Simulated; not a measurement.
**CsAu: the band gap up the ladder of functionals**

One table from this session's results is given with a row withheld; the runs are named, their logs left out.

The runs shown are made with an electronic-structure code. PAW datasets, plane waves. Computed at 0 K without zero-point motion; spin polarisation is off.

## The system as given

The cell was relaxed beforehand with r2SCAN.

Space group Pm-3m (No. 221), cubic; conventional cell a = 4.277 Å, 39.11 Å³ an atom. Around Cs lie 8 Au at 3.70 Å; around Au lie 8 Cs at 3.70 Å.

As a file:

Space group Pm-3m (No. 221). a = 4.277 Å, b = 4.277 Å, c = 4.277 Å, α = 90.00°, β = 90.00°, γ = 90.00°
```csv
atom,site,symmetry,x,y,z
Cs,1a,m-3m,0.0000,0.0000,0.0000
Au,1b,m-3m,0.5000,0.5000,0.5000
```

Set-up of the first run:

Contents of input.yaml:

```yaml
crystal:
  lattice:
    - [4.2766687825, 0.0, 0.0]
    - [0.0, 4.2766687825, 0.0]
    - [0.0, 0.0, 4.2766687825]
  atoms:
    - { symbol: Cs, position: [0.0, 0.0, 0.0] }
    - { symbol: Au, position: [0.5, 0.5, 0.5] }
kpoints:
  mp_grid: { grid: [6, 6, 6] }
  band_path:
    path:
      - [[0.0, 0.0, 0.0], [9.785073011804e-53, 0.5, 5.629176709484e-36], [0.5, 0.5, -1.219654953722e-34], [0.0, 0.0, 0.0], [0.5, 0.5, 0.5], [9.785073011804e-53, 0.5, 5.629176709484e-36]]
      - [[0.5, 0.5, 0.5], [0.5, 0.5, -1.219654953722e-34]]
    npoints: 10
hamiltonian:
  xc: pbe
scf:
  occupations: { method: fermi_dirac, width: 0.02 }
  n_extra_bands: 4
output:
  forces: true
  stress: true
  eigenvalues: true
  write_density: true
  write_potential: true
  elf: true
  volumetric_format: npy
```

Started as:

```console
> dft run input.yaml --threads 2 --pin off --max-ram 2211MiB --backend cpu --events-out ev --progress --plain --runs-dir out
```

Steps of the session up to this table: PBE band path; Single point with r2SCAN; Single point with HSE06; PBE+SOC at the same geometry; Single point with PBE0; LDA; DDH-PBE0 at the same geometry; HSE06+SOC; r2SCAN0; Hartree-Fock at the same geometry.

One of the session's tables, all rows but one given; the rest of the session is left out.

| level | gap (eV) |
| --- | --- |
| PBE | 0.99 |
| r2SCAN | 1.32 |
| HSE06 | 1.18 |
| PBE+SOC | ? |
| PBE0 | 1.78 |
| LDA | 0.91 |
| DDH-PBE0 | 1.57 |
| HSE06+SOC | 1.16 |
| r2SCAN0 | 2.07 |
| Hartree-Fock | 4.56 |

**Question.** Estimate the row for PBE+SOC.

**Answer.** gap (eV): 0.96. In the column «gap (eV)» it lies between LDA (0.91) and PBE (0.99).

Meshes: PBE 6×6×6, r2SCAN 6×6×6, HSE06 4×4×4, PBE+SOC 6×6×6, PBE0 4×4×4, LDA 6×6×6, DDH-PBE0 4×4×4, HSE06+SOC 4×4×4, r2SCAN0 4×4×4, Hartree-Fock 4×4×4

LDA gives the least gap, 0.91 eV, and Hartree-Fock the largest, 4.56 eV. PBE reaches 84 % of the HSE06 value, and r2SCAN 112 %. PBE0 lies 0.60 eV above HSE06, which differs from it by screening the long-range exchange.

To keep in mind: Warnings in the runs' records: stress exchange threshold loose, stress scf threshold loose.

Time and hardware: 10 timed runs behind this (inputs of 2 atoms) needed 2 s to 5.4 min of wall time each (median 67 s), on 2 threads of Arm Neoverse N1. Among them: LDA single point, 2 s; PBE band structure, 3.1 s; r2SCAN single point, 4.8 s; HSE06 single point, 67 s; PBE0 single point, 67 s; r2SCAN0 single point, 77 s. Each time covers all that its run computed. The hosts were shared, so the times are rough. The program was a development build.
